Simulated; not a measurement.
## LiPd: pressure against volume

LiPd, P-6m2, a = 2.798 Å, c = 4.162 Å. The structure is a COD entry; whether it is the stable form wasn't checked. The program: PBE, PAW, 420 eV, Γ-centred 18×18×10 mesh on 2 atoms, Gaussian smearing 0.10 eV; no spin polarisation. Shape and atoms are relaxed at each volume; pressure is positive in compression.

| V (Å³/atom) | P (GPa) |
| --- | --- |
| 12.420 | ? |
| 12.843 | 9.08 |
| 13.266 | 5.56 |
| 13.690 | 2.55 |
| 14.113 | 0.00 |
| 14.536 | -2.16 |
| 14.960 | -3.98 |
| 15.524 | -5.98 |

Take V0 = 14.113 Å³/atom, fit the third-order Birch–Murnaghan form to the other rows, and predict the missing pressure.

With the Eulerian strain f = ½[(V0/V)^(2/3) − 1] and y = P/[3f(1 + 2f)^(5/2)], the form is the line y = B0 + 1.5 B0 (B0′ − 4) f. Rows (f, y): 0.03244, 79.7; 0.02106, 79.4; 0.01025, 78.8; -0.00975, 77.6; -0.01906, 76.7; -0.03078, 75.9. Means f = 0.0006933, y = 78.017; Σ(Δf)² = 0.003004, ΣΔfΔy = 0.1861; the slope is their ratio. y = 77.97 + 61.95 f GPa, so B0 = 78.0 GPa and B0′ = 4 + 2 × (61.95)/(3 × 77.97) = 4.53. At V = 12.420, f = 0.04446, y = 80.72 and P = 13.32 GPa. The run gave 13.25 GPa, so the fit is 0.07 GPa too high, a small miss on the scale of the series.

Wall time of the runs with 2 atoms in the input, where recorded: PBE cell relaxation, 22 s on one thread of Intel Xeon 6975P-C (Granite Rapids); PBE fixed-volume relaxation (7 runs), 16 to 24 s each on one thread (processor not recorded). Each time covers all that its run computed. Some hosts were shared, and the program was a development build.
